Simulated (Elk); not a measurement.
## ScS (Fm-3m): optical spectra

Computed with LDA, all-electron APW+lo in Elk 11.2.3 with local patches, scalar-relativistic; not a measurement.

The folder already holds the converged ground state and the states on this k mesh.

The species files are Elk's own with the sphere radii set to S 2.15, Sc 2.34 bohr, and with local orbitals added for empty shells (S d).

Command line:

```sh
OMP_NUM_THREADS=1 elk
```

Input:

```
tasks
  121

xctype
  3

rgkmax
  7.5

gmaxvr
  14.0

lmaxapw
  9

lmaxo
  7

lmaxi
  2

nrmtscf
  1.5

lradstp
  4

nempty
  11

epspot
  1e-06

epsengy
  0.0001

maxscl
  150

swidth
  0.004

lorbcnd
  .true.

nxlo
  3

intraband
  .true.

sppath
  './'

avec
  0.00000000000 4.88116257991 4.88116257991
  4.88116257991 0.00000000000 4.88116257991
  4.88116257991 4.88116257991 0.00000000000

atoms
  2
  'Sc.in'
  1
  0.500000000000 0.500000000000 0.500000000000   0.000 0.000 0.000
  'S.in'
  1
  0.000000000000 0.000000000000 0.000000000000   0.000 0.000 0.000

ngridk
  16 16 16

wplot
  100 100 0
  0.007350 0.742336

optcomp
  1 1
  2 2
  3 3
```

Output:

```
| Elk code version 11.2.3 started |

| Current task : 121 |

Info(findsymcrys): atomic basis shift (lattice) :
  0.5000000000      0.5000000000      0.5000000000
See GEOMETRY.OUT for new atomic positions

Info(dielectric):
 dielectric tensor written to EPSILON_ij.OUT
 optical conductivity written to SIGMA_ij.OUT
 plasma frequency written to PLASMA_ij.OUT
 for components
  i = 1, j = 1
  i = 2, j = 2
  i = 3, j = 3

| Elk code stopped |
```

The tasks finished; they iterate nothing.

**Optical peaks**

Independent-particle optical response of a crystal from Kohn-Sham bands on the k mesh, Lorentzian lines, Drude term, no local fields or excitons; Cartesian axes as in the input; a zero of eps1 gives a sharp plasmon only where eps2 is small.

| Property | Result |
| --- | --- |
| Window top | 20 eV |
| Line width | 0.1088 eV |
| Further gaussian width | 0.3 eV |
| ε₁ rises through zero at x | 2.54, 18.91 eV |
| ε₂ there x | 1.92, 0.23 |
| Plasma energy (x, y, z) | 6.435, 6.434, 6.435 eV |
| Reflectivity at 1 eV, x-polarised | 0.9361 |
| Reflectivity at 2 eV, x-polarised | 0.6801 |
| Reflectivity at 3 eV, x-polarised | 0.1096 |

Dielectric function:

| Quantity | Value |
| --- | --- |
| Line width | 0.1088 eV |
| Further gaussian width | 0.3 eV |

```
photon energy (eV)  dielectric real xx  dielectric imag xx
               0.8              -62.11                14.8
               1.6              -10.43               3.009
               2.4               -0.94               2.046
               3.2               3.692               2.273
                 4                5.53               4.213
               4.8               5.752               6.633
               5.6               3.184               8.244
               6.4                1.06               7.515
               7.2               0.522               6.311
                 8              -0.068               6.494
               8.8              -2.082                5.63
               9.6               -2.25               3.545
              10.4              -1.652               2.269
              11.2              -0.522               1.936
                12              -0.375               2.573
              12.8              -0.934               2.506
              13.6              -1.347               1.909
              14.4              -1.173               1.138
              15.2              -0.759               0.884
                16              -0.642                0.82
              16.8              -0.569               0.499
              17.6              -0.262               0.349
              18.4              -0.109               0.285
              19.2               0.072               0.221
                20               0.118                0.23
```

### Optical constants

Normal incidence from vacuum, light polarised along x.

- Line width: 0.1088 eV
- Further gaussian width: 0.3 eV

```tsv
photon energy (eV)	refractive index	extinction	reflectivity	loss function	absorption (×10⁵ cm⁻¹)
0.8	0.933	7.936	0.9441	0.0036	6.435
1.6	0.461	3.262	0.8555	0.0256	5.289
2.4	0.81	1.263	0.335	0.4036	3.073
3.2	2.004	0.567	0.1422	0.1209	1.84
4	2.498	0.843	0.2283	0.0872	3.419
4.8	2.695	1.23	0.2893	0.0861	5.986
5.6	2.452	1.681	0.3347	0.1056	9.543
6.4	2.08	1.807	0.3475	0.1305	11.72
7.2	1.851	1.705	0.329	0.1574	12.44
8	1.793	1.811	0.3528	0.154	14.69
8.8	1.4	2.011	0.4287	0.1562	17.93
9.6	0.987	1.796	0.4495	0.2011	17.47
10.4	0.76	1.493	0.4293	0.2881	15.74
11.2	0.861	1.124	0.2713	0.4816	12.76
12	1.055	1.22	0.2611	0.3805	14.84
12.8	0.933	1.343	0.3265	0.3503	17.43
13.6	0.703	1.357	0.4068	0.3498	18.7
14.4	0.48	1.185	0.4656	0.4261	17.29
15.2	0.451	0.981	0.4122	0.6512	15.11
16	0.447	0.917	0.3908	0.7563	14.88
16.8	0.307	0.814	0.4824	0.8714	13.87
17.6	0.295	0.591	0.4178	1.832	10.54
18.4	0.314	0.455	0.3511	3.057	8.49
19.2	0.39	0.283	0.2245	4.091	5.504
20	0.434	0.265	0.1836	3.437	5.38
```

Caveats: this read-out of Elk was held against a second program or published values on a few crystals only; spectra summed at the mesh points alone.

Time and hardware: 17 s on 1 thread of Arm Neoverse N1, on a shared host, peak memory 0.05 GiB.
